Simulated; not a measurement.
CuNiAu, 3 atoms in the cell. It takes space group P3m1 (No. 156, trigonal). Conventional cell: a = 2.746 Å, b = 2.746 Å, c = 6.341 Å, α = 90.00°, β = 90.00°, γ = 120.00°. Au (site symmetry 3m) has 3 Ni at 2.71 Å and 3 Cu at 2.74 Å and 6 Au at 2.75 Å as nearest neighbours. Cu (site symmetry 3m) has 3 Ni at 2.48 Å and 3 Au at 2.74 Å and 6 Cu at 2.75 Å as nearest neighbours. Ni (site symmetry 3m) is surrounded by 3 Cu at 2.48 Å and 3 Au at 2.71 Å and 6 Ni at 2.75 Å. The cell comes from a database or a generator and needn't be the stable form of this composition.

| Quantity | Value |
| --- | --- |
| Program | unnamed code |
| Task | single point |
| Functional | PBEsol |
| Potentials or basis | built-in PAW |
| Cutoff | 420 eV (not typed: the program's choice for these potentials) |
| k mesh | 9 × 9 × 4 |
| Occupations | fermi-dirac, width 0.05 eV |
| Spin | collinear spin, ferromagnetic start |
| Starting moments | [0.0, 0.3, 0.5] μB |
| Fixed moment | 0.8 μB |

Potentials or basis: built-in PAW.

Run with:

```bash
$ dft run input.yaml --threads 2 --pin off --max-ram 5632MiB --backend cpu --events-out ev --progress --plain --runs-dir out
```

Hardware: 2 threads of Intel(R) Xeon(R) Processor @ 2.50GHz (Skylake/Cascade Lake) (shared host).

Q: How long does it take, and how much memory?

A: It took 24 s on 2 threads of Intel(R) Xeon(R) Processor @ 2.50GHz (Skylake/Cascade Lake) (shared host), peak memory 0.43 GiB. Counts: scf iterations 17, plane waves 807, k points 43, bands 35.
